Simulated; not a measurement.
## ZnNi3C: single point with PBE

ZnNi3C:

```xyz
5
Lattice="3.7663 0.0000 0.0000 0.0000 3.7663 0.0000 0.0000 0.0000 3.7663" Properties=species:S:1:pos:R:3 pbc="T T T"
Zn    0.0000    0.0000    0.0000
Ni    1.8831    0.0000    1.8831
Ni    1.8831    1.8831    0.0000
Ni    0.0000    1.8831    1.8831
C     1.8831    1.8831    1.8831
```

The cell comes from a database or a generator and needn't be the stable form of this composition.

```
Program             : unnamed code
Task                : single point
Functional          : PBE
Potentials or basis : built-in PAW
Cutoff              : 420 eV (not typed: the program's choice for these potentials)
k mesh              : 7 × 7 × 7
Occupations         : fermi-dirac, width 0.05 eV
Spin                : collinear spin, ferrimagnetic start
Starting moments    : [0.0, 1.0, -0.5, 1.0, 0.0] μB
```

The pressure is 0.8 GPa. The band gap on the k mesh is none (metal or under the smearing width). The net moment is 0.00 μB per cell and the absolute moment is 0.00 μB per cell.

Levels at points of the mesh, in eV from the Fermi level:
Spin up:
```tsv
k point	band 33	band 34	band 35	band 36	band 37	band 38
(0.00, 0.00, 0.00)	-0.76	-0.76	-0.76	-0.46	2.68	4.58
```
Spin down:
```
           k point  band 31  band 32  band 33  band 34  band 35  band 36  band 37  band 38  band 39  band 40
(0.00, 0.00, 0.00)    -1.24    -1.24    -0.76    -0.76    -0.76    -0.46     2.68     4.58     4.58     4.58
```

Run time: 7.4 s on 2 threads of AMD EPYC 9R45 96-Core Processor (Zen 5) (shared host), peak memory 0.58 GiB.

Caveat: the starting moments weren't kept.
